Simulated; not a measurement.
# SiC: stress in a strained cell

SiC is deformed so: zz strain of +2 %. What stress and forces result, by LAPW, PAW and all-electron datasets made for the crystal?

Program: an electronic-structure code. Level of theory: DFT PBEsol, scalar-relativistic. These are calculated values, not measurements.

## Step 1: Starting point

It takes space group P6_3mc (No. 186, hexagonal). The conventional cell has a = 3.076 Å, b = 3.076 Å, c = 5.048 Å, α = 90.00°, β = 90.00°, γ = 120.00°. Si (site symmetry 3m) is surrounded by 4 C at 1.87 to 1.94 Å. C (site symmetry 3m) is surrounded by 4 Si at 1.87 to 1.94 Å.

Structure file:

```cif
data_structure
_symmetry_space_group_name_H-M 'P6_3mc'
_symmetry_Int_Tables_number 186
_cell_length_a 3.0760
_cell_length_b 3.0760
_cell_length_c 5.0480
_cell_angle_alpha 90.000
_cell_angle_beta 90.000
_cell_angle_gamma 120.000
_cell_volume 41.36
loop_
_atom_site_label
_atom_site_type_symbol
_atom_site_symmetry_multiplicity
_atom_site_Wyckoff_symbol
_atom_site_fract_x
_atom_site_fract_y
_atom_site_fract_z
_atom_site_occupancy
Si1 Si 2 b 0.33333 0.66667 0.00000 1
C1 C 2 b 0.33333 0.66667 0.38500 1
```

The file gives the conventional cell by its symmetry; the runs use the cell typed in the input.

Atoms are numbered in the order of the input: Si1, Si2, C3, C4.

## Step 2: After the deformation

Space group P6_3mc before, P6_3mc after.

## Step 3: All-electron LAPW

Input file input.yaml:

```yaml
crystal:
  lattice:
    - [3.0759982064, 0.0, 0.0]
    - [-1.5379991032, 2.6638925888, 0.0]
    - [0.0, 0.0, 5.14896]
  atoms:
    - { symbol: Si, position: [0.3333333333, 0.6666666667, 0.0] }
    - { symbol: Si, position: [0.6666666667, 0.3333333333, 0.5] }
    - { symbol: C, position: [0.3333333333, 0.6666666667, 0.385] }
    - { symbol: C, position: [0.6666666667, 0.3333333333, 0.885] }
kpoints:
  mp_grid: { grid: [15, 15, 8] }
  band_path:
    path:
      - [0.0, 0.0, 0.0]
      - [0.5, 0.0, 0.0]
      - [0.3333333333, 0.3333333333, 0.0]
      - [0.0, 0.0, 0.0]
      - [0.0, 0.0, 0.5]
      - [0.5, 0.0, 0.5]
      - [0.3333333333, 0.3333333333, 0.5]
      - [0.0, 0.0, 0.5]
      - [0.5, 0.0, 0.5]
    npoints: 5
scf:
  occupations: { method: fermi_dirac, width: 0.08 }
hamiltonian:
  xc: pbesol
  pseudopotentials: { kind: all_electron, lapw: { basis_error: 0.001 } }
output:
  forces: true
  stress: true
  eigenvalues: true
```

Run with:

```
$ dft run input.yaml --threads 1 --pin off --max-ram 6144MiB --backend cpu --events-out ev --progress --plain --runs-dir out
```

## Step 4: Frozen-core PAW

Input file input.yaml:

```yaml
crystal:
  lattice:
    - [3.0759982064, 0.0, 0.0]
    - [-1.5379991032, 2.6638925888, 0.0]
    - [0.0, 0.0, 5.14896]
  atoms:
    - { symbol: Si, position: [0.3333333333, 0.6666666667, 0.0] }
    - { symbol: Si, position: [0.6666666667, 0.3333333333, 0.5] }
    - { symbol: C, position: [0.3333333333, 0.6666666667, 0.385] }
    - { symbol: C, position: [0.6666666667, 0.3333333333, 0.885] }
kpoints:
  mp_grid: { grid: [15, 15, 8] }
scf:
  occupations: { method: fermi_dirac, width: 0.08 }
hamiltonian:
  xc: pbesol
  pseudopotentials: { kind: paw }
output:
  forces: true
  stress: true
  eigenvalues: true
  efg: { contact_densities: true }
  write_density: true
  write_potential: true
  elf: true
  volumetric_format: npy
```

## Step 5: All-electron PAW on datasets made for the crystal

input.yaml: that of step 4 with these lines changed.

```diff
@@ -16,3 +16,3 @@
   xc: pbesol
-  pseudopotentials: { kind: paw }
+  pseudopotentials: { kind: all_electron, datasets: crystal }
 output:
@@ -22,5 +22 @@
   efg: { contact_densities: true }
-  write_density: true
-  write_potential: true
-  elf: true
-  volumetric_format: npy
```

(Steps that only read results are left out.)

**Question.** What will these runs give? Wanted: pressure; largest shear or deviatoric stress.

**Answer**, as computed:

| quantity | value |
| --- | --- |
| pressure | LAPW -3.47, PAW -3.42, crystal datasets -3.47 GPa |
| largest shear or deviatoric stress (LAPW) | 8.99 GPa |

What this shows: The largest part of the stress beyond the pressure is 8.99 GPa in size, in the zz component; the atoms are carried along and not relaxed. No run of the undeformed cell stands beside it, so the pressure holds what the given cell had before the change. PAW: stress within 0.07 GPa of LAPW, forces within 2 meV/Å. Crystal datasets: stress within 0.01 GPa of LAPW, forces within 1 meV/Å.

**Sources of the measured values.**

The hexagonal space group P6₃mc covers several stackings of SiC, so each value below belongs to the polytype named.

For 6H at 292 K, polarised infrared reflectance puts the E1(TO) mode at 797.5 cm⁻¹ and the LO mode for E ⊥ c at a wavelength of 10.26 µm [2]. The TO value is a one-oscillator fit to a gray crystal, with reflectance scaled to a 97% maximum; the colour is linked to impurities that should not affect the main band [2].

For E ∥ c, A1(TO) is fitted at 787.8 cm⁻¹; its position is hard to constrain but clearly below that for E ⊥ c [2]. The corresponding A1(LO) is 966.9 cm⁻¹ with one oscillator and 968.9 cm⁻¹ with four [2]. Compiled 6H dielectric constants along c are 10.03 (static) and 6.70 (high-frequency) [3]. Their ratio, about 1.5, matches the squared LO/TO frequency ratio; this is a consistency check rather than independent support, since static constants of SiC are commonly derived from phonon frequencies by this very relation.

The four-oscillator fit adds weak features at 836.0 (broad), 883.7 and 888.5 cm⁻¹; the source suggests that impurities are connected with the strength of the folded modes [2]. A synthetic moissanite gem shows a further weak mode at 970.0 cm⁻¹ for E ⊥ c, which the source finds consistent with zone folding [2].

Hard X-ray photoemission from n-type 4H wafers, through about 10 nm of annealed SiO₂ on the Si face, gives C 1s at 282.7 eV, alike for four annealing atmospheres [6]. For the N₂-annealed sample, Si 1s lies at 1840.5 ± 0.1 eV, and Si 2s at 151.8 and 151.9 ± 0.1 eV with 6 and 4 keV photons [6]. These energies depend on the Fermi level, so splittings compare better with theory than absolute positions.

Compiled 6H bond lengths are 1.886 Å (three bonds) and 1.894 Å (along the stacking axis) [7]. Compiled cyclotron-resonance masses for 6H are 0.66 ± 0.02 (perpendicular) and 1.85 ± 0.03 m₀ (parallel) for holes, and 0.48 ± 0.02 m₀ for electrons (perpendicular) [8].

The compiled 6H indirect gap, 3.02 eV, is labelled room temperature [4] but matches the known low-temperature excitonic gap. Zero-point motion and exciton binding both place such an edge below a static quasiparticle gap.

Raman lines of a natural 6H grain from siliceous breccia include A1(LO) at 963.0 ± 0.3 cm⁻¹, below both infrared results, and E2(TO) at 762.0 and 783.0 ± 0.3 cm⁻¹ [1]. The E2 lines are unusual, lying some 5 cm⁻¹ below their customary positions.

Several compiled values are doubtful. The 4H c axis of 10.053 Å [3] is roughly 0.3% short. The 6H expansion along a, 4.3 × 10⁻⁶ /K [5], is too high for room temperature, where about 3 × 10⁻⁶ /K is usual. The 4H exciton binding energy of 35 meV [9] compares with a usual 20 meV. The 6H "optical phonon energy" of 0.104 eV [10] falls between the zone-centre TO and LO energies and represents neither.

Sources

[1] "Insight into the structural, elastic and electronic properties of a new orthorhombic 6O-SiC polytype" (2020, doi:10.1038/s41598-020-64415-4)
[2] "Optical properties of silicon carbide for astrophysical applications I. New laboratory infrared reflectance spectra and optical constants" (2008, arXiv:0803.1210)
[3] a printed reference work, on basic parameters of silicon carbide polytypes
[4] a printed reference work, on semiconductor band gaps, excitons and lattice parameters
[5] a printed reference work, on material properties of III-nitride semiconductors and SiC
[6] "Effects of nitridation on SiC/SiO$_2$ structures studied by hard X-ray photoelectron spectroscopy" (2019, arXiv:1912.06592)
[7] a printed reference work, on structural, mechanical and thermal properties of silicon carbide polytypes
[8] a printed reference work, on effective masses and transport in group IV semiconductors
[9] a printed reference work, on zinc oxide ultraviolet photodetectors and wide-gap semiconductors
[10] a printed reference work, on MESFET devices and semiconductor material properties

Run times: 3 timed runs behind this (inputs of 4 atoms) needed 9.7 to 81 s of wall time each, on one thread of Arm Neoverse V2. The hosts were shared, and the program was a development build.
